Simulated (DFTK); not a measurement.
Runs of DFTK 0.8.2 on TaC. Symmetry: Fm-3m, No. 225, cubic system. The conventional cell has a = 4.446 Å, b = 4.446 Å, c = 4.446 Å, α = 90.00°, β = 90.00°, γ = 90.00°. Ta (site symmetry m-3m) is surrounded by 6 C at 2.22 Å. Around C (site symmetry m-3m) lie 6 Ta at 2.22 Å. 

```tsv
level	potentials or basis	cutoff (eV)	valence electrons	gap on the mesh (eV)	pressure (GPa)
RPBE	SG15 1.2 (PBE)	1225	C 4, Ta 27	none	13.7
PBEsol	SG15 1.2 (PBE)	1225	C 4, Ta 27	none	-2.4
AM05	SG15 1.2 (PBE)	1225	C 4, Ta 27	none	(a)
BLYP	SG15 1.2 (PBE)	1225	C 4, Ta 27	none	13.3
PBEsol	dojo.nc.sr.pbesol.v0_4_1.standard.upf (PBEsol)	1116	C 4, Ta 13	none	-1.6
WC	SG15 1.2 (PBE)	1225	C 4, Ta 27	none	-1.5
LDA	SG15 1.2 (PBE)	1225	C 4, Ta 27	none	(b)
```

Alike in all rows: task single point; no spin polarisation; cell as given; k mesh 10 × 10 × 10; smearing fermi-dirac 0.05 eV.

**Question.** Fill in the values left out.

**Answer.** (a) -3.7; (b) -12.6.

Caveats: the potentials were made for another functional, which shifts forces and pressure (some runs).

A k mesh can miss the band edges, and the runs leave out spin-orbit coupling on Ta.

A gap of «none» marks a metal or a gap under the smearing width.

Runs at the PBE level aren't shown here.

Run times: 7 timed runs behind this (inputs of 2 atoms) needed 2.3 to 2.6 min of wall time each (median 2.5 min), on one thread of AMD EPYC 7R32 (Zen 2) or AMD EPYC 7R43 (Zen 3). Of these: PBEsol single point (2 runs), 2.3 to 2.5 min each; RPBE single point, 2.6 min. The times give a sense of scale, and aren't a controlled comparison. The hosts were shared with other jobs.
